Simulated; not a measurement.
## Response of TlF to small distortions

```
Tl F
1.0
     0.00000    2.74750    3.04000
     2.59000    0.00000    3.04000
     2.59000    2.74750    0.00000
Tl F
1 1
Direct
  0.00000 0.00000 0.00000
  0.50000 0.50000 0.50000
```

Atoms are numbered in the order listed.

The cell comes from COD entry 1010462, which wasn't checked; take it as a given geometry. It is an old determination, and later ones may differ.

No spin–orbit coupling, which matters for the heavy atoms here.

Computed with an electronic-structure code, DFT, PBE, all-electron PAW with datasets made for the crystal, scalar-relativistic.

Settings: a Γ-centred 9×9×9 k mesh, Fermi–Dirac smearing of 0.01 eV, cutoff 260 eV (chosen by the program for this cell), no spin polarisation.

The unchanged cell is at 3.80 GPa, so energy changes include a term −P ΔV where the volume moves.

x, y and z are the Cartesian axes of the cell as listed; fractional coordinates follow a strain, and an engineering shear is twice the off-diagonal strain component.

Vzz stands for the principal value of largest size of the field-gradient tensor, whatever its axis.

Spin–orbit coupling is left out, which moves gradients at and beside heavy atoms by some per cent and at worst by a factor of two.

(1) One change gave: energy change -34 meV/atom; stress change (xx, yy, zz, yz, xz, xy) -5.72, -3.67, -1.35, 0.00, 0.00, 0.00 GPa, compression positive; Vzz in 10²¹ V/m²: Tl1 15.20 → -11.15 (η = 0.81), F2 -0.17 → -0.25 (η = 0.83); gap on the k mesh 2.27 → 2.54 eV. Which change was it?
A. x and y strained by +4 %, z held
B. xy engineering shear strain of +1 %
C. atom 1 (Tl) moved by (0.0300, 0.0000, 0.0000) Å

## Answers

(1) A. For xy engineering shear strain of +1 %: energy change under 1 meV/atom; stress change (xx, yy, zz, yz, xz, xy) 0.00, 0.00, 0.00, 0.00, 0.00, -0.05 GPa, compression positive; Vzz in 10²¹ V/m²: Tl1 15.20 → 15.20 (η = 0.94), F2 -0.17 → -0.17 (η = 0.62); gap on the k mesh 2.27 → 2.25 eV. For atom 1 (Tl) moved by (0.0300, 0.0000, 0.0000) Å: energy change under 1 meV/atom; stress change (xx, yy, zz, yz, xz, xy) 0.05, 0.00, 0.00, 0.00, 0.00, 0.00 GPa, compression positive; change of the force on Tl1 (-0.050, 0.000, 0.000) eV/Å; Vzz in 10²¹ V/m²: Tl1 15.20 → 15.25 (η = 0.95), F2 -0.17 → -0.17 (η = 0.33); gap on the k mesh 2.27 → 2.27 eV.

Run times: 4 timed runs behind this (inputs of 2 atoms) needed 5.5 to 29 s of wall time each, on one thread (processor not recorded). The program was a development build.
